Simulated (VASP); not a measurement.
The system is Ni3Pt.

```
Pt Ni
1.0
     3.62457    0.00000    0.00000
     0.00000    3.62457    0.00000
     0.00000    0.00000    3.62457
Pt Ni
1 3
Direct
  0.00000 0.00000 0.00000
  0.50000 0.50000 0.00000
  0.00000 0.50000 0.50000
  0.50000 0.00000 0.50000
```

The cell comes from a database or a generator and needn't be the stable form of this composition.

| Quantity | Value |
| --- | --- |
| Program | VASP 6.6.1 |
| Task | single point |
| Functional | PBE |
| Potentials or basis | VASP PAW PBE potentials, release 64 (Pt, Ni) |
| Cutoff | 520 eV |
| k mesh | 7 × 7 × 7 |
| Occupations | fermi-dirac, width 0.05 eV |
| Spin | collinear spin, ferromagnetic start |
| Starting moments | [0.0, 1.0, 1.0, 1.0] μB |

On this cell: pressure 4.9 GPa; largest force zero by symmetry; net moment 2.07 μB per cell; site moments Pt +0.28; Ni +0.61 μB; band gap on the k mesh none (metal or under the smearing width).

The same run follows on a disturbed copy (atoms moved at random, drawn with an rms of 0.05 Å):

```
CELL_PARAMETERS angstrom
3.62457 0.00000 0.00000
0.00000 3.62457 0.00000
0.00000 0.00000 3.62457
ATOMIC_POSITIONS crystal
Pt 0.00904 0.01884 0.01756
Ni 0.50955 0.51196 0.00657
Ni 0.99855 0.50484 0.49727
Ni 0.51950 0.99609 0.51228
```

Q: What changes?

A: The energy (extrapolated to zero smearing) moves by +14.4 meV/atom; pressure 5.6 GPa; largest force 0.887 eV/Å; net moment 2.08 μB per cell; site moments Pt +0.28; Ni +0.61 μB; band gap on the k mesh none (metal or under the smearing width).

Forces on the atoms (eV/Å):
```
Pt   0.281 -0.532 -0.652
Ni  -0.124 -0.014 -0.042
Ni   0.355  0.272  0.644
Ni  -0.511  0.273  0.050
```

Stress tensor (GPa, compression positive):
```
 5.27 -0.14 -0.11
-0.14  5.94  0.42
-0.11  0.42  5.69
```

Time and hardware: of two timed runs behind this (PBE single point; inputs of 4 atoms), the shorter needed 34 s of wall time and the longer 3.9 min, on one MPI rank of Intel Xeon 6975P-C (Granite Rapids). Launch command: `mpirun -np 1 vasp_std > vasp.out`. The hosts were shared, so the times are rough.
